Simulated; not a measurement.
**PNO: a jump of B**

The calculation used DFT PBE, scalar-relativistic, plane waves, PAW. (420 eV cutoff, 2×2×2 k-mesh, shifted by half a step, Gaussian smearing of 0.02 eV, no spin polarisation)

In a supercell of 24 host sites with charge +1, interstitial B hops to an equivalent place, moving 2.37 Å between the relaxed ends. Climbing-image nudged elastic band at fixed cell with images 0 (start) to 6 (end), the path measured over all atoms, converged to 0.05 eV/Å; the order of the saddle wasn't checked, and the small cell leaves errors of about a tenth of an eV.

Command:

```bash
dft run input.yaml --threads 4 --pin off --max-ram 8192MiB --backend cpu --events-out ev --progress --plain --runs-dir out
```

Input:

```yaml
crystal:
  lattice:
    - [6.6665577248, 0.0, -0.0044454897]
    - [0.0, -6.6756466866, 0.0]
    - [-0.5025822448, 0.0, -7.0470579304]
  atoms:
    - { symbol: P, position: [0.3609131487, 0.8594771518, 0.504446109] }
    - { symbol: P, position: [0.8603874698, 0.3859503797, 0.4843856327] }
    - { symbol: P, position: [0.3980919573, 0.2930677781, 1.0442159827] }
    - { symbol: P, position: [0.890960541, 0.8475919573, 0.9783442926] }
    - { symbol: P, position: [0.0951932007, 0.1408342346, 0.2569831498] }
    - { symbol: P, position: [0.6024604609, 0.6529466972, 0.2394816597] }
    - { symbol: P, position: [0.1520066423, 0.597510662, 0.7679135876] }
    - { symbol: P, position: [0.65981409, 0.1281076562, 0.7165703437] }
    - { symbol: "N", position: [0.4108427263, 0.7097443383, 0.3403791965] }
    - { symbol: "N", position: [0.8954851095, 0.2055085947, 0.3468823796] }
    - { symbol: "N", position: [0.5147870586, 0.1395529522, 0.895622759] }
    - { symbol: "N", position: [0.9680106258, 0.64899799, 0.8969863301] }
    - { symbol: "N", position: [0.1831556723, 0.3071738943, 0.1289471594] }
    - { symbol: "N", position: [0.6694994196, 0.8417296949, 0.0897438861] }
    - { symbol: "N", position: [0.2383014838, 0.7904102768, 0.6717477868] }
    - { symbol: "N", position: [0.6902963503, 0.3368210005, 0.6254144329] }
    - { symbol: O, position: [0.5757992866, 0.4513898695, 0.1258580452] }
    - { symbol: O, position: [0.0505258343, 0.9359374801, 0.1352364469] }
    - { symbol: O, position: [0.5802011425, 0.9501825525, 0.582261972] }
    - { symbol: O, position: [0.0644968324, 0.4474448099, 0.5983567051] }
    - { symbol: O, position: [0.7997600248, 0.5988281658, 0.3751596299] }
    - { symbol: O, position: [0.2571219005, 0.0596149852, 0.418444084] }
    - { symbol: O, position: [0.8587535507, 0.0275944684, 0.8242328771] }
    - { symbol: O, position: [0.3269790857, 0.4700559287, 0.861804517] }
    - { symbol: B, position: [0.5402341639, 1.0286004254, 0.0707754859] }
total_charge: 1
basis:
  ecutwfc: 420
  xc_grid: 2
kpoints:
  mp_grid: { grid: [2, 2, 2], shift: [0.5, 0.5, 0.5] }
hamiltonian:
  xc: pbe
scf:
  occupations: { method: gaussian, width: 0.02 }
output:
  forces: true
neb:
  images: 5
  f_tol: 0.05
  max_iterations: 70
  order_check: false
  final_atoms:
    - { symbol: P, position: [0.3451932007, 0.8591657654, 0.5069831498] }
    - { symbol: P, position: [0.8524604609, 0.3470533028, 0.4894816597] }
    - { symbol: P, position: [0.4020066423, 0.402489338, 1.0179135876] }
    - { symbol: P, position: [0.90981409, 0.8718923438, 0.9665703437] }
    - { symbol: P, position: [0.140960541, 0.1524080427, 0.2283442926] }
    - { symbol: P, position: [0.6480919573, 0.7069322219, 0.2942159827] }
    - { symbol: P, position: [0.1103874698, 0.6140496203, 0.7343856327] }
    - { symbol: P, position: [0.6109131487, 0.1405228482, 0.754446109] }
    - { symbol: "N", position: [0.4331556723, 0.6928261057, 0.3789471594] }
    - { symbol: "N", position: [0.9194994196, 0.1582703051, 0.3397438861] }
    - { symbol: "N", position: [0.4883014838, 0.2095897232, 0.9217477868] }
    - { symbol: "N", position: [0.9402963503, 0.6631789995, 0.8754144329] }
    - { symbol: "N", position: [0.2180106258, 0.35100201, 0.1469863301] }
    - { symbol: "N", position: [0.7647870586, 0.8604470478, 0.145622759] }
    - { symbol: "N", position: [0.1454851095, 0.7944914053, 0.5968823796] }
    - { symbol: "N", position: [0.6608427263, 0.2902556617, 0.5903791965] }
    - { symbol: O, position: [0.5769790857, 0.5299440713, 0.111804517] }
    - { symbol: O, position: [0.1087535507, 0.9724055316, 0.0742328771] }
    - { symbol: O, position: [0.5071219005, 0.9403850148, 0.668444084] }
    - { symbol: O, position: [0.0497600248, 0.4011718342, 0.6251596299] }
    - { symbol: O, position: [0.8257992866, 0.5486101305, 0.3758580452] }
    - { symbol: O, position: [0.3005258343, 0.0640625199, 0.3852364469] }
    - { symbol: O, position: [0.8302011425, 0.0498174475, 0.832261972] }
    - { symbol: O, position: [0.3144968324, 0.5525551901, 0.8483567051] }
    - { symbol: B, position: [0.7902341639, 0.9713995746, 0.3207754859] }
```

Course of the band:

```csv
iteration,largest band force (eV/Å),climbing image,energies over image 0 (eV)
1,11.319,none,0.000 1.390 3.396 4.171 3.159 1.031 0.000
2,3.593,none,0.000 0.740 2.009 2.429 1.770 0.491 0.000
3,1.452,none,0.000 0.275 1.420 1.840 1.329 0.240 0.000
4,0.765,none,0.000 0.246 1.340 1.528 1.095 0.192 0.000
5,0.708,none,0.000 0.207 1.184 1.422 0.992 0.187 0.000
6,0.928,none,0.000 0.166 0.988 1.401 0.908 0.208 0.000
7,0.568,none,0.000 0.151 0.988 1.380 0.811 0.222 0.000
8,0.954,none,0.000 0.141 1.040 1.364 0.771 0.286 0.000
9,0.295,3,0.000 0.131 0.952 1.364 0.720 0.244 0.000
10,0.294,3,0.000 0.115 0.829 1.383 0.772 0.267 0.000
11,0.308,3,0.000 0.104 0.752 1.390 0.838 0.297 0.000
12,0.271,3,0.000 0.103 0.777 1.384 0.842 0.312 0.000
13,0.085,3,0.000 0.097 0.751 1.382 0.869 0.321 0.000
14,0.072,3,0.000 0.099 0.788 1.379 0.856 0.314 0.000
15,0.072,3,0.000 0.095 0.782 1.376 0.904 0.333 0.000
16,0.065,3,0.000 0.089 0.753 1.374 0.952 0.348 0.000
17,0.104,3,0.000 0.086 0.761 1.372 0.996 0.365 0.000
18,0.066,3,0.000 0.085 0.751 1.371 1.017 0.372 0.000
19,0.370,3,0.000 0.108 0.759 1.369 1.056 0.392 0.000
20,0.147,3,0.000 0.091 0.768 1.369 1.078 0.396 0.000
21,0.431,3,0.000 0.102 0.766 1.367 1.084 0.402 0.000
22,0.038,3,0.000 0.083 0.778 1.367 1.095 0.407 0.000
```

Final band:

```tsv
image	path (Å)	E − E(0) (eV)	B x (Å)	B y (Å)	B z (Å)	force on B (eV/Å)
0	0.00	0.000	3.566	-6.867	-0.501	0.01
1	0.60	0.083	3.632	-6.960	-0.604	0.18
2	1.20	0.778	3.706	-6.940	-0.879	1.61
3	1.80	1.367	3.892	-6.841	-1.284	0.01
4	2.66	1.095	4.425	-7.043	-1.771	1.10
5	3.51	0.407	4.832	-6.673	-2.084	0.89
6	4.37	0.000	5.107	-6.485	-2.264	0.01
```

Barrier 1.37 eV. It took 15 min on 4 threads of Intel(R) Xeon(R) Processor @ 2.50GHz (Skylake/Cascade Lake), with other jobs on the host, peak memory 1.5 GiB.